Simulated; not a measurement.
## Ga2Cu: the effect of functional

The system is Ga2Cu.

```
CELL_PARAMETERS angstrom
2.83000 0.00000 0.00000
0.00000 2.83000 0.00000
0.00000 0.00000 5.83900
ATOMIC_POSITIONS crystal
Ga 0.50000 0.50000 0.70500
Ga 0.50000 0.50000 0.29500
Cu 0.00000 0.00000 0.00000
```

Alike in all runs:

```yaml
Program: an electronic-structure code
Task: projected density of states
Potentials_or_basis: built-in PAW
k_mesh: 5 × 5 × 3
Occupations: fermi-dirac, width 0.05 eV
Spin: no spin polarisation
```

```csv
functional,cutoff,pressure (GPa),largest force (eV/Å)
LDA,420 eV (not typed: the program's choice for these potentials),?,?
PBEsol,420 eV (not typed: the program's choice for these potentials),-4.5,1.25
r2SCAN,500 eV (not typed: the program's choice for these potentials),-3.6,1.27
HSE06,420 eV (not typed: the program's choice for these potentials),-1.1,1.22
PBE0,420 eV (not typed: the program's choice for these potentials),-1.5,1.23
r2SCAN0,500 eV (not typed: the program's choice for these potentials),-3.9,1.27
```

Problem. What does the run with functional LDA give?

Solution. Pressure -7.8 GPa; largest force 1.27 eV/Å.

Caveats: all runs use coarse meshes; the PAW data sets come from PBE, with cores solved anew for the run's functional, which leaves a small shift of forces and pressure; forces of over 1 eV/Å show positions far from the minimum, so gaps and moduli don't describe the material at rest; the density of states is complete only up to the lowest level of the last band computed; the thresholds are loose for stress (some runs).

Cost: 6 timed runs behind this (inputs of 3 atoms) needed 2.3 to 38 s of wall time each (median 14 s), on 2 threads of Arm Neoverse V1. Launch command: `dft run input.yaml --threads 2 --pin off --max-ram 5632MiB --backend cpu --events-out ev --progress --plain --runs-dir out`. The hosts were shared with other jobs. The program was a development build.
